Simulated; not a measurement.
**Li₈Nb₈NO₂₃: course of a relaxation**

Computed with DFT PBE, scalar-relativistic, plane waves, PAW. Run with 420 eV cutoff, 2×2×2 k-mesh, shifted by half a step, Gaussian smearing of 0.01 eV, no spin polarisation.

What was changed: N on a O site (Wyckoff letter f), charge +1, atoms relaxed at the host's cell.

In a supercell of 40 atoms the defect feels its periodic images.

Spin polarisation was left out.

Command:

```bash
dft run input.yaml --threads 4 --pin off --max-ram 10240MiB --backend cpu --events-out ev --progress --plain --runs-dir out
```

Input:

```yaml
crystal:
  lattice:
    - [-5.2454048441, -3.0284358988, 4.8170482717]
    - [5.2454048441, -3.0284358988, 4.8170482717]
    - [0.0, 6.0568717976, 4.8170482717]
  atoms:
    - { symbol: Li, position: [0.6395795288, 0.6439989119, 0.6441467324] }
    - { symbol: Li, position: [0.1444582807, 0.1446356026, 0.639261696] }
    - { symbol: Li, position: [0.1443369867, 0.64373522, 0.1390437055] }
    - { symbol: Li, position: [0.6441434574, 0.1326236661, 0.1540670165] }
    - { symbol: Li, position: [0.3467392286, 0.3533050363, 0.3540458491] }
    - { symbol: Li, position: [0.8658278018, 0.8550746957, 0.3616554279] }
    - { symbol: Li, position: [0.8559209326, 0.3523717604, 0.8619550466] }
    - { symbol: Li, position: [0.3542948484, 0.8608898432, 0.8592377245] }
    - { symbol: Nb, position: [0.8586563343, 0.859067949, 0.8529263391] }
    - { symbol: Nb, position: [0.3567192535, 0.3524049974, 0.8570236187] }
    - { symbol: Nb, position: [0.3525720224, 0.8553904027, 0.3553749888] }
    - { symbol: Nb, position: [0.8562258904, 0.3652208563, 0.3534108887] }
    - { symbol: Nb, position: [0.1404706308, 0.1453758733, 0.1459269886] }
    - { symbol: Nb, position: [0.6438450095, 0.6527198786, 0.1410467509] }
    - { symbol: Nb, position: [0.6450676163, 0.1428785369, 0.6408061234] }
    - { symbol: Nb, position: [0.1456784464, 0.6415541857, 0.6457927653] }
    - { symbol: "N", position: [0.6138464648, 0.4107853126, 0.2426148974] }
    - { symbol: O, position: [0.1106768038, 0.9154054608, 0.2410240026] }
    - { symbol: O, position: [0.1106622266, 0.4135379753, 0.7395088383] }
    - { symbol: O, position: [0.6138344027, 0.9150157792, 0.7422572541] }
    - { symbol: O, position: [0.2390011977, 0.6116202105, 0.4155416249] }
    - { symbol: O, position: [0.7480735479, 0.1035746339, 0.4197675918] }
    - { symbol: O, position: [0.7416812432, 0.6114102461, 0.9168332284] }
    - { symbol: O, position: [0.2404290332, 0.1125768547, 0.9167040616] }
    - { symbol: O, position: [0.4152261376, 0.2380516475, 0.6116545647] }
    - { symbol: O, position: [0.9162891524, 0.7414034795, 0.6140648104] }
    - { symbol: O, position: [0.9123586261, 0.2442029692, 0.1104724191] }
    - { symbol: O, position: [0.4136104551, 0.745233825, 0.1088291962] }
    - { symbol: O, position: [0.3868377616, 0.5824578668, 0.7587039115] }
    - { symbol: O, position: [0.8896845089, 0.087679434, 0.7587292082] }
    - { symbol: O, position: [0.8939105576, 0.591777992, 0.2601922866] }
    - { symbol: O, position: [0.3875864452, 0.0825617306, 0.2584397928] }
    - { symbol: O, position: [0.7528666513, 0.3916718408, 0.5803963796] }
    - { symbol: O, position: [0.2593388103, 0.8881547566, 0.584429524] }
    - { symbol: O, position: [0.2569177098, 0.3881677372, 0.0838291838] }
    - { symbol: O, position: [0.7618312417, 0.8916574617, 0.0826531764] }
    - { symbol: O, position: [0.582130268, 0.7544546307, 0.3872924809] }
    - { symbol: O, position: [0.087184264, 0.2571997514, 0.3838326217] }
    - { symbol: O, position: [0.0860483152, 0.7598854311, 0.8879841776] }
    - { symbol: O, position: [0.5854379066, 0.2602655565, 0.8885231055] }
  host:
    lattice:
      - [2.6227024221, 1.5142179494, 4.8170482717]
      - [-2.6227024221, 1.5142179494, 4.8170482717]
      - [0.0, -3.0284358988, 4.8170482717]
    atoms:
      - { symbol: Li, position: [0.6428904833, 0.6428904833, 0.6428904833] }
      - { symbol: Li, position: [0.3571095167, 0.3571095167, 0.3571095167] }
      - { symbol: Nb, position: [0.8557844099, 0.8557844099, 0.8557844099] }
      - { symbol: Nb, position: [0.1442155901, 0.1442155901, 0.1442155901] }
      - { symbol: O, position: [0.0440767712, 0.4374448816, 0.7867164489] }
      - { symbol: O, position: [0.7867164489, 0.0440767712, 0.4374448816] }
      - { symbol: O, position: [0.4374448816, 0.7867164489, 0.0440767712] }
      - { symbol: O, position: [0.9559232288, 0.5625551184, 0.2132835511] }
      - { symbol: O, position: [0.2132835511, 0.9559232288, 0.5625551184] }
      - { symbol: O, position: [0.5625551184, 0.2132835511, 0.9559232288] }
total_charge: 1
basis:
  ecutwfc: 420
  xc_grid: 2
kpoints:
  mp_grid: { grid: [2, 2, 2], shift: [0.5, 0.5, 0.5] }
hamiltonian:
  xc: pbe
scf:
  occupations: { method: gaussian, width: 0.01 }
output:
  forces: true
  stress: false
  eigenvalues: true
  charged_corrections:
    defect_position: [0.61208067, 0.41539661, 0.24076083]
    epsilon: [[31.6846, 0.0, 0.0], [0.0, 31.6846, 0.0], [0.0, 0.0, 12.9625]]
  write_density: true
  write_potential: true
  elf: true
  volumetric_format: npy
relax:
  adjacent_minimum: "off"
  f_tol: 0.025
  max_steps: 45
```

F is the free energy.

Steps:

```csv
step,F − F(1) (eV),largest force component (eV/Å)
1,0.0000,0.674
2,-0.0640,0.450
3,-0.1024,0.195
4,-0.1195,0.212
5,-0.1346,0.130
6,-0.1520,0.201
7,-0.1750,0.323
8,-0.2341,0.494
9,-0.3746,0.999
10,-0.7488,1.490
11,-0.9974,1.317
12,-1.1081,2.401
13,-1.2703,0.861
14,-1.3554,0.544
15,-1.3284,0.719
16,-1.4138,0.122
17,-1.4190,0.112
18,-1.4174,0.133
19,-1.4225,0.046
20,-1.4230,0.039
21,-1.4233,0.021
```

Relaxed structure:

```xyz
40
Lattice="-5.2454 -3.0284 4.8170 5.2454 -3.0284 4.8170 0.0000 6.0569 4.8170" Properties=species:S:1:pos:R:3 pbc="T T T"
Li    0.0691    0.0548    9.3087
Li   -0.1736    3.0674    4.4748
Li    2.6444   -1.4139    4.4719
Li   -2.5483   -1.5144    4.2414
Li    0.2653    0.3306    5.1036
Li    0.0017   -2.9669   10.0131
Li   -2.5811    1.3277    9.9438
Li    2.3707    1.6581    9.9713
Nb    0.0162   -0.0841   12.4061
Nb    0.1302    3.0934    7.5183
Nb    2.4755   -1.5692    7.4700
Nb   -2.6278   -1.3597    7.7332
Nb    0.0042    0.0807    2.1006
Nb   -0.2103   -3.1534    6.9886
Nb   -2.5242    1.6136    6.8573
Nb    2.6782    1.4481    6.9786
N    -1.8438   -2.2814    6.0450
O     4.2438   -1.6746    6.0238
O     1.6968    2.8290    6.1225
O     1.6197   -0.0947   10.9214
O     1.9422   -0.0993    6.0993
O    -3.2603   -0.0251    6.2358
O    -0.7195    1.3021   10.9657
O    -0.4402    4.5310    6.0520
O    -0.8327    1.7444    6.0317
O    -0.8479   -1.3940   11.0266
O    -3.2021   -2.8370    6.1121
O     1.4569   -2.7783    6.0879
O     1.0737    1.6659    8.3601
O    -4.0942    1.6886    8.3803
O    -1.5897   -2.7802    8.5284
O    -1.6075    0.0534    3.3300
O    -1.7966    0.1712    8.3919
O     3.2476   -0.0575    8.3237
O     0.7422   -1.3983    3.5431
O     0.5893   -4.4622    8.3433
O     0.8421   -1.7030    8.3497
O     0.8355    1.3635    3.5376
O     3.5767    2.7131    8.4220
O    -1.6224    2.9106    8.2076
```

The run converged. Time: 2.4 min on 4 threads of Intel(R) Xeon(R) 6975P-C (Granite Rapids), on a shared host, peak memory 1.9 GiB.